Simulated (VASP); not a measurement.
# TiNi (Pm-3m) in VASP: single point with PBE

Aim: the single point of TiNi with PBE.

All numbers are computed with VASP 6.6.1; they aren't measurements. Logs are shortened: lines on timing, memory, paths and dates and some standing lists are left out, and cuts for length are marked.

### Step 1. The crystal as given

It takes space group Pm-3m (No. 221, cubic). The conventional cell has a = 2.988 Å, b = 2.988 Å, c = 2.988 Å, α = 90.00°, β = 90.00°, γ = 90.00°. Ti (site symmetry m-3m) is surrounded by 8 Ni at 2.59 Å. Around Ni (site symmetry m-3m) lie 8 Ti at 2.59 Å.

The cell comes from a database or a generator and needn't be the stable form of this composition.

### Step 2. Single point, PBE, collinear spin, typed start

Contents of INCAR:

```
PREC = Accurate
ENCUT = 520
EDIFF = 1E-6
ISMEAR = -1
SIGMA = 0.05
LREAL = False
LASPH = True
NELM = 150
ALGO = Fast
ISIF = 2
LWAVE = False
LCHARG = False
ISPIN = 2
MAGMOM = 1 1 1.5 1.5
LORBIT = 11
LMAXMIX = 4
GGA = PE
NBANDS = 34
```

Contents of KPOINTS:

```
Automatic mesh
0
Gamma
  10 10 10
```

Contents of POSCAR:

```
TiNi
1.0
    2.9880661300      2.9880661300      0.0000000000
    2.9880661300      0.0000000000      2.9880661300
    2.9880661300      0.0000000000     -2.9880661300
Ti Ni
2 2
Direct
    0.5000000000      0.2500000000      0.7500000000
    0.5000000000      0.7500000000      0.2500000000
    0.0000000000      0.0000000000      0.0000000000
    0.0000000000      0.5000000000      0.5000000000
```

Potentials or basis: VASP PAW PBE potentials, release 64 (Ti_sv, Ni).

Command:

```sh
$ cat potpaw_PBE.64/Ti_sv/POTCAR potpaw_PBE.64/Ni/POTCAR > POTCAR
$ mpirun -np 1 vasp_std > vasp.out
```

OUTCAR:

```text
PREC = Accurate
   ENCUT = 520
   EDIFF = 1E-6
   ISMEAR = -1
   LREAL = False
   LASPH = True
   NELM = 150
   ISIF = 2
   ISPIN = 2
   LORBIT = 11
   GGA = PE

 ion  position               nearest neighbor table
   1  0.500  0.250  0.750-   3 2.59   4 2.59   3 2.59   4 2.59   3 2.59   4 2.59   3 2.59   4 2.59

   2  0.500  0.750  0.250-   3 2.59   4 2.59   4 2.59   3 2.59   4 2.59   3 2.59   3 2.59   4 2.59

   3  0.000  0.000  0.000-   1 2.59   2 2.59   2 2.59   1 2.59   2 2.59   1 2.59   1 2.59   2 2.59
                             4 2.99   4 2.99   4 2.99   4 2.99   4 2.99   4 2.99
   4  0.000  0.500  0.500-   1 2.59   2 2.59   1 2.59   2 2.59   1 2.59   2 2.59   1 2.59   2 2.59
                             3 2.99   3 2.99   3 2.99   3 2.99   3 2.99   3 2.99

  LATTYP: Found a face centered cubic cell.
 ALAT       =     5.9761322600

  Lattice vectors:

 A1 = (   2.9880661300,   2.9880661300,   0.0000000000)
 A2 = (   2.9880661300,   0.0000000000,  -2.9880661300)
 A3 = (   0.0000000000,   2.9880661300,  -2.9880661300)

Analysis of symmetry for initial positions (statically):
=====================================================================
 Subroutine PRICEL returns following result:

  LATTYP: Found a simple cubic cell.
 ALAT       =     2.9880661300
[... 12 lines left out ...]
 Subroutine GETGRP returns: Found 48 space group operations
 (whereof 48 operations were pure point group operations)
 out of a pool of 48 trial point group operations.

The static configuration has the point symmetry O_h .

Analysis of symmetry for dynamics (positions and initial velocities):
=====================================================================
 Subroutine PRICEL returns following result:

  LATTYP: Found a simple cubic cell.
 ALAT       =     2.9880661300
[... 12 lines left out ...]
 Subroutine GETGRP returns: Found 48 space group operations
 (whereof 48 operations were pure point group operations)
 out of a pool of 48 trial point group operations.

The dynamic configuration has the point symmetry O_h .

Analysis of structural, dynamic, and magnetic symmetry:
=====================================================================
 Subroutine PRICEL returns following result:

  LATTYP: Found a simple cubic cell.
 ALAT       =     2.9880661300
[... 12 lines left out ...]
 Subroutine GETGRP returns: Found 48 space group operations
 (whereof 48 operations were pure point group operations)
 out of a pool of 48 trial point group operations.

The overall configuration has the point symmetry O_h .

 Subroutine INISYM returns: Found 48 space group operations
 (whereof 48 operations are pure point group operations),
 and found     2 'primitive' translations

----------------------------------------------------------------------------------------

[... 127 lines left out ...]
 maximum number of plane-waves:      1459
   NGX = 15   NGY = 15   NGZ = 15

 number of electron      44.0000023 magnetization       0.0000659

 number of electron      44.0000023 magnetization      -0.0000096

 Free energy of the ion-electron system (eV)
  ---------------------------------------------------
  ext. energy  EPLUGINS =         0.00000000
  ---------------------------------------------------
  free energy    TOTEN  =       -28.05241591 eV

  energy without entropy =      -28.00749649  energy(sigma->0) =      -28.02995620

 E-fermi :   9.6352     XC(G=0): -12.5028

 val. band max:        9.6308809214   @ k =   0.1000   0.5000   0.0000
 cond. band min:       9.6377893088   @ k =  -0.3000   0.2000   0.2000
 fundamental gap:      0.0069083874
 Fermi energy:         9.6351838082

 spin component 1

 k-point     1 :       0.0000    0.0000    0.0000
  band No.  band energies     occupation
      1     -47.5516      1.00000
      2     -47.4627      1.00000
      3     -23.8668      1.00000
      4     -23.8668      1.00000
      5     -23.8668      1.00000
      6     -23.6465      1.00000
[... 877 lines left out ...]
     33      17.8405      0.00000
     34      18.2227      0.00000

 [... further k-points ...]

 spin component 2

 k-point     1 :       0.0000    0.0000    0.0000
  band No.  band energies     occupation
      1     -47.5516      1.00000
      2     -47.4627      1.00000
      3     -23.8668      1.00000
      4     -23.8668      1.00000
      5     -23.8668      1.00000
      6     -23.6465      1.00000
[... 877 lines left out ...]
     33      17.8260      0.00000
     34      18.2182      0.00000

 [... further k-points ...]

------------------------ aborting loop because EDIFF is reached ----------------------------------------

  FORCE on cell =-STRESS in cart. coord.  units (eV):
  Direction    XX          YY          ZZ          XY          YZ          ZX
  --------------------------------------------------------------------------------------
  -------------------------------------------------------------------------------------
  Total        1.2126009      1.2126009      1.2126009      0.0000000      0.0000000      0.0000000
  in kB       36.4106021     36.4106021     36.4106021      0.0000000      0.0000000      0.0000000
  external PRESSURE =      36.4106021 kB  Pullay stress =       0.0000000 kB

 VOLUME and BASIS-vectors are now :
 -----------------------------------------------------------------------------
  energy-cutoff  :      520.00
  volume of cell :       53.36
      direct lattice vectors                 reciprocal lattice vectors
     2.988066130  2.988066130  0.000000000     0.000000000  0.334664615  0.000000000
     2.988066130  0.000000000  2.988066130     0.167332307 -0.167332307  0.167332307
     2.988066130  0.000000000 -2.988066130     0.167332307 -0.167332307 -0.167332307

 POSITION                                       TOTAL-FORCE (eV/Angst)
 -----------------------------------------------------------------------------------
      4.48210      1.49403     -1.49403        -0.000000      0.000000      0.000000
      4.48210      1.49403      1.49403         0.000000     -0.000000     -0.000000
      0.00000      0.00000      0.00000         0.000000     -0.000000     -0.000000
      2.98807      0.00000      0.00000         0.000000     -0.000000     -0.000000
 -----------------------------------------------------------------------------------
    total drift:                                0.000000      0.000000      0.000000

  FREE ENERGIE OF THE ION-ELECTRON SYSTEM (eV)
  ---------------------------------------------------
  free  energy   TOTEN  =       -28.0524159149 eV

  energy  without entropy=      -28.0074964873  energy(sigma->0) =      -28.02995620

 total charge

# of ion       s       p       d       tot
------------------------------------------
    1        2.241   6.165   1.856  10.262
    2        2.241   6.165   1.856  10.262
    3        0.582   0.478   8.322   9.382
    4        0.582   0.478   8.322   9.382
--------------------------------------------------
tot          5.646  13.286  20.356  39.288

 magnetization (x)

# of ion       s       p       d       tot
------------------------------------------
    1       -0.000   0.000  -0.000  -0.000
    2       -0.000   0.000  -0.000  -0.000
    3       -0.000   0.000  -0.000  -0.000
    4       -0.000   0.000  -0.000  -0.000
--------------------------------------------------
tot         -0.000   0.000  -0.000  -0.000
```

Run time: 3.9 min. Hardware: 1 thread of Intel Xeon Platinum 8259CL at 2.50GHz (Skylake/Cascade Lake), shared host; peak memory 0.28 GiB.

What came out:

```
Free energy                                           : -28.0524 eV
Pressure                                              : 3.6 GPa
Band gap on the k mesh                                : none (metal or under the smearing width)
Net moment                                            : 0.00 μB per cell
Valence electrons inside the program's atomic spheres : Ti 10.26; Ni 9.38
```

Levels at points of the mesh, in eV from the Fermi level:
Spin up:
```csv
k point,band 19,band 20,band 21,band 22,band 23,band 24,band 25,band 26
"(0.00, 0.00, 0.00)",-2.00,-2.00,-1.27,-1.27,0.44,0.44,2.58,2.58
"(0.50, 0.00, 0.00)",-1.30,-0.74,-0.74,-0.61,0.49,0.49,0.63,0.63
"(0.00, 0.50, 0.00)",-2.53,-2.53,0.37,0.37,0.37,0.37,1.42,1.42
```
Spin down:
```
           k point  band 18  band 19  band 20  band 21  band 22  band 23  band 24  band 25  band 26  band 27
(0.00, 0.00, 0.00)    -2.00    -2.00    -2.00    -1.27    -1.27     0.44     0.44     2.58     2.58     2.58
(0.50, 0.00, 0.00)    -1.70    -1.30    -0.74    -0.74    -0.61     0.49     0.49     0.63     0.63     0.91
(0.00, 0.50, 0.00)    -2.53    -2.53    -2.53     0.37     0.37     0.37     0.37     1.42     1.42     1.42
```

Caveat: the starting moments collapsed, and a magnetic state may lie lower.
